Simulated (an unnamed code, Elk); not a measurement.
**Deep levels in K₂S**

```xyz
3
Lattice="0.0000 3.6955 3.6955 3.6955 0.0000 3.6955 3.6955 3.6955 0.0000" Properties=species:S:1:pos:R:3 pbc="T T T"
K     1.8478    1.8478    1.8478
K     5.5433    5.5433    5.5433
S     0.0000    0.0000    0.0000
```

Atom numbers follow the list: K1, K2, S3.

The cell is COD entry 1011375, as deposited and not checked against the literature; nothing was relaxed.

All numbers below come from DFT, PBE, all-electron APW+lo, Dirac cores, scalar-relativistic bands in Elk 11.2.3 with local patches.

Sampling and basis: a Γ-centred 7×7×7 k mesh, Fermi–Dirac smearing of 0.0272 eV, R·Kmax = 8 on the mean sphere radius, lmax = 10, no spin polarisation; local orbitals for empty d or f shells were added to the species files; the unnamed code's LAPW agrees with Elk's plain run of this crystal within 0.15 eV in the gap (where the two part, Elk's levels and gaps are left out).

Levels are Kohn–Sham eigenvalues in eV below the valence-band top. Cores are solved by the Dirac equation on point nuclei, without Breit or QED terms; the bands are scalar-relativistic. These are initial-state values: measured binding energies are usually larger (except deep s levels of the heaviest atoms), while splittings and shifts carry over better.

K1 (sphere radius 2.40 bohr, 17.61 e inside): 1s 3515.6, 2s 347.08, 2p1/2 275.72, 2p3/2 272.83
S3 (sphere radius 2.20 bohr, 14.49 e inside): 1s 2396.6, 2s 202.71, 2p1/2 148.33, 2p3/2 147.07

**Question.** What are the spin–orbit splittings of the core shells of S3?

**Answer.** 2p 1.3 eV.

Wall-clock times with 3 atoms in the input: unnamed code, 19 s on one thread of Arm Neoverse V2. The times give a sense of scale. The hosts were shared with other jobs. The unnamed code was a development build.
